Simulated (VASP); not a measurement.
Write the native input for VASP 6.6.1 that does the following.

* Task: electric field gradients
* Functional: PBEsol
* Potentials or basis: VASP PAW PBE potentials, release 64 (Cs_sv, H)
* Cutoff: 520 eV
* k mesh: 7 × 7 × 7
* Occupations: fermi-dirac, width 0.02 eV
* Spin: no spin polarisation
* Dipole correction: no
* Further INCAR settings: ALGO = Normal; EDIFF = 1e-08; NBANDS = 12

The structure of CsH lies in POSCAR:

```
CsH
1.0
    0.0000000000      3.1912544200      3.1912544200
    3.1912544200      0.0000000000      3.1912544200
    3.1912544200      3.1912544200      0.0000000000
Cs H
1 1
Direct
    0.0000000000      0.0000000000      0.0000000000
    0.5000000000      0.5000000000      0.5000000000
```

The cell comes from a database or a generator and needn't be the stable form of this composition.

The input as run:

INCAR

```
PREC = Accurate
ENCUT = 520
EDIFF = 1E-8
ISMEAR = -1
SIGMA = 0.02
LREAL = False
LASPH = True
NELM = 60
ALGO = Normal
ISIF = 2
LWAVE = False
LCHARG = False
GGA = PS
LEFG = True
NBANDS = 12
```

KPOINTS

```
regular mesh
0
Gamma
  7 7 7
```

Potentials or basis: VASP PAW PBE potentials, release 64 (Cs_sv, H).

The run is started by

```bash
$ cat potpaw_PBE.64/Cs_sv/POTCAR potpaw_PBE.64/H/POTCAR > POTCAR
$ mpirun -np 1 vasp_std > vasp.out
```

Results of the run:

| Property | Result |
| --- | --- |
| Pressure | -0.5 GPa |
| Band gap on the k mesh | 2.40 eV, direct |

Caveat: the PAW data sets were made with another functional, which shifts forces and pressure a little; spin-orbit coupling is left out, which moves the levels of the heavy elements; an odd mesh through Γ misses points on the zone boundary, where band edges often lie.

It took 15 s on 1 thread of Intel(R) Xeon(R) Platinum 8488C (Sapphire Rapids), with other jobs on the host, peak memory 0.2 GiB.
